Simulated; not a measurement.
# Ni3Sn: a trial structure relaxed

Where does Ni3Sn go from the start given, structure reported for this formula (P6_3/mmc, No. 194)?

Method: DFT PBE, scalar-relativistic, plane waves, PAW.

### 1 The system as given

Symmetry: P6_3/mmc, No. 194, hexagonal system. The conventional cell has a = 5.275 Å, b = 5.275 Å, c = 4.234 Å, α = 90.00°, β = 90.00°, γ = 120.00°. Ni (site symmetry mm2) is surrounded by 4 Sn at 2.61 to 2.64 Å and 8 Ni at 2.61 to 2.64 Å. Around Sn (site symmetry -6m2) lie 12 Ni at 2.61 to 2.64 Å.

Structure file:

```cif
data_structure
_symmetry_space_group_name_H-M 'P 1'
_symmetry_Int_Tables_number 1
_cell_length_a 5.2750
_cell_length_b 5.2750
_cell_length_c 4.2340
_cell_angle_alpha 90.000
_cell_angle_beta 90.000
_cell_angle_gamma 120.000
_cell_volume 102.03
loop_
_atom_site_label
_atom_site_type_symbol
_atom_site_fract_x
_atom_site_fract_y
_atom_site_fract_z
_atom_site_occupancy
Ni1 Ni 0.83300 0.66600 0.25000 1
Ni2 Ni 0.16700 0.83300 0.75000 1
Ni3 Ni 0.33400 0.16700 0.25000 1
Ni4 Ni 0.16700 0.33400 0.75000 1
Ni5 Ni 0.83300 0.16700 0.25000 1
Ni6 Ni 0.66600 0.83300 0.75000 1
Sn1 Sn 0.33333 0.66667 0.25000 1
Sn2 Sn 0.66667 0.33333 0.75000 1
```

### 2 Probe: one point at the start

Input file input.yaml:

```yaml
crystal:
  lattice:
    - [5.2749982658, 0.0, 0.0]
    - [-2.6374991329, 4.5682825031, 0.0]
    - [0.0, 0.0, 4.234]
  atoms:
    - { symbol: Ni, position: [0.833, 0.666, 0.25], spin: 2.0 }
    - { symbol: Ni, position: [0.167, 0.833, 0.75], spin: 2.0 }
    - { symbol: Ni, position: [0.334, 0.167, 0.25], spin: 2.0 }
    - { symbol: Ni, position: [0.167, 0.334, 0.75], spin: 2.0 }
    - { symbol: Ni, position: [0.833, 0.167, 0.25], spin: 2.0 }
    - { symbol: Ni, position: [0.666, 0.833, 0.75], spin: 2.0 }
    - { symbol: Sn, position: [0.3333333333, 0.6666666667, 0.25] }
    - { symbol: Sn, position: [0.6666666667, 0.3333333333, 0.75] }
basis:
  ecutwfc: 420
kpoints:
  mp_grid: { grid: [6, 6, 4] }
hamiltonian:
  xc: pbe
scf:
  occupations: { method: gaussian, width: 0.1 }
  lower_state_search: "off"
output:
  forces: true
  stress: true
  eigenvalues: true
  populations: true
magnetization:
  spin_polarized: true
```

Run with:

```bash
$ dft run input.yaml --threads 1 --pin off --max-ram 2560MiB --backend cpu --events-out ev --progress --plain --runs-dir out
```

Standard output, cut to the lines that bear on the results:

```text
[...]
SCF converged after 14 iterations
Magnetization: -0.0000 μB (68.0000 up, 68.0000 down)
Absolute magnetization: 0.0000 μB (∫|ρ↑−ρ↓|, with the PAW one-centre terms)
Spin contamination: 0.0000 ħ² per cell (⟨S²⟩ above its minimum at these occupations)
[...]
Free energy (F): -47087.983927 eV
[...]
E sigma→0 (E₀):  -47087.972951 eV
Entropy (-TS):   -0.021953 eV (-2.744 meV/atom)
Fermi energy:    17.732422 eV
[...]
--- Forces (eV/Å), atoms counted from 1 ---
  atom   1  Ni     0.00000000     0.73775831     0.00000000
  atom   2  Ni    -0.63891744     0.36887916     0.00000000
  atom   3  Ni    -0.63891744    -0.36887916    -0.00000000
[...]
  atom   7  Sn    -0.00000000     0.00000000     0.00000000
  atom   8  Sn     0.00000000    -0.00000000    -0.00000000
[...]
--- Stress (GPa, compression-positive) ---
        3.262321       0.000000       0.000000
        0.000000       3.262321       0.000000
        0.000000       0.000000       4.917934
  P = ⅓ Tr σ = 3.8142 GPa (38.142 kbar)
--- Band table (eV; the first three rows and the last of 42) ---
[...]
--- Löwdin populations: 8 sites ---
  site symbol       q [e]    m [muB]
     0     Ni     17.6632    -0.0000
     1     Ni     17.6632    -0.0000
     2     Ni     17.6632    -0.0000
     3     Ni     17.6632    -0.0000
     4     Ni     17.6632    -0.0000
     5     Ni     17.6632    -0.0000
     6     Sn     14.4301    -0.0000
     7     Sn     14.4301    -0.0000
  spilling = 0.008535 (of n_electrons = 136.000000)
```

Wall time 20 s (1 thread of Intel Xeon 6975P-C (Granite Rapids), shared host); peak memory 0.64 GiB.

By site:

```tsv
atom	Löwdin electrons
Ni1	17.66
Ni2	17.66
Ni3	17.66
Ni4	17.66
Ni5	17.66
Ni6	17.66
Sn7	14.43
Sn8	14.43
```

The Löwdin counts miss 1.16 of the 136 electrons, which the atomic orbitals do not span, so they are no charges.

The probe gives pressure 3.8 GPa, largest force 0.74 eV/Å, gap on this mesh none (metal). Stress or forces are large, so a loose relaxation on a coarse mesh comes first.

[end of part 1 of 3]
